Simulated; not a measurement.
**VCrO4: the effect of fixed moment**

Crystal: VCrO4.

```
Cr V O
1.0
     2.78400   -4.10400    0.00000
     2.78400    4.10400    0.00000
     0.00000    0.00000    5.97700
Cr V O
2 2 8
Cartesian
  0.0000 0.0000 2.9885
  0.0000 0.0000 0.0000
  2.7840 1.1902 4.4828
  2.7840 -1.1902 1.4943
  1.3864 -0.2052 1.4943
  4.1816 0.2052 4.4828
  1.3864 0.2052 4.4828
  4.1816 -0.2052 1.4943
  2.7840 -2.1259 2.8331
  2.7840 2.1259 5.8216
  2.7840 2.1259 3.1439
  2.7840 -2.1259 0.1554
```

Alike in all runs:

* Program: an electronic-structure code
* Task: single point
* Functional: PBE
* Potentials or basis: built-in PAW
* Cutoff: 420 eV (not typed: the program's choice for these potentials)
* k mesh: 5 × 5 × 4
* Occupations: fermi-dirac, width 0.05 eV

```csv
fixed moment,spin,starting moments,energy over the lowest run (meV/atom),pressure (GPa),largest force (eV/Å)
0,"collinear spin, program default start",-,180.4,6.1,3.69
2.5,"collinear spin, ferromagnetic start","[0.75, 0.75, 0.5, 0.5, 0.0, 0.0, 0.0, 0.0, 0.0, 0.0, 0.0, 0.0] μB",85.6,8.5,3.43
5,"collinear spin, ferromagnetic start","[1.5, 1.5, 1.0, 1.0, 0.0, 0.0, 0.0, 0.0, 0.0, 0.0, 0.0, 0.0] μB",0.0,9.1,3.56
7.5,"collinear spin, ferromagnetic start","[2.25, 2.25, 1.5, 1.5, 0.0, 0.0, 0.0, 0.0, 0.0, 0.0, 0.0, 0.0] μB",141.0,14.7,3.03
10,"collinear spin, ferromagnetic start","[3.0, 3.0, 2.0, 2.0, 0.0, 0.0, 0.0, 0.0, 0.0, 0.0, 0.0, 0.0] μB",551.9,23.1,4.18
12.5,"collinear spin, ferromagnetic start","[3.75, 3.75, 2.5, 2.5, 0.0, 0.0, 0.0, 0.0, 0.0, 0.0, 0.0, 0.0] μB",?,?,?
15,"collinear spin, ferromagnetic start","[4.5, 4.5, 3.0, 3.0, 0.0, 0.0, 0.0, 0.0, 0.0, 0.0, 0.0, 0.0] μB",1579.6,42.8,7.76
20,"collinear spin, ferromagnetic start","[6.0, 6.0, 4.0, 4.0, 0.0, 0.0, 0.0, 0.0, 0.0, 0.0, 0.0, 0.0] μB",2945.0,64.8,9.92
```

**Question.** What does the run with fixed moment 12.5 give?

**Answer.** Energy over the lowest run 1030.6 meV/atom; pressure 32.6 GPa; largest force 6.06 eV/Å.

Worked out: A parabola through the other rows of the energy over the lowest run, of slope 195 meV/atom per unit of fixed moment there, gives 932.2 meV/atom, against the run's 1030.6. A parabola through the other rows of the pressure, of slope 3.66 GPa per unit of fixed moment there, gives 30.9 GPa, against the run's 32.6. A parabola through the other rows of the largest force, of slope 0.463 eV/Å per unit of fixed moment there, gives 5.44 eV/Å, against the run's 6.06.

Caveats: the total moment is fixed, so each spin has its own Fermi level; forces of over 1 eV/Å show positions far from the minimum, so gaps and moduli don't describe the material at rest; the thresholds are loose for stress; the pressure on the cell as given is tens of GPa (some runs).

Timing: 8 timed runs behind this (PBE single point; inputs of 12 atoms) took 7.3 to 33 s of wall time each (median 16 s), on 4 threads of Arm Neoverse V1. Launch command: `dft run input.yaml --threads 4 --pin off --max-ram 11264MiB --backend cpu --events-out ev --progress --plain --runs-dir out`. The hosts were shared, so the times are rough. The program was a development build.
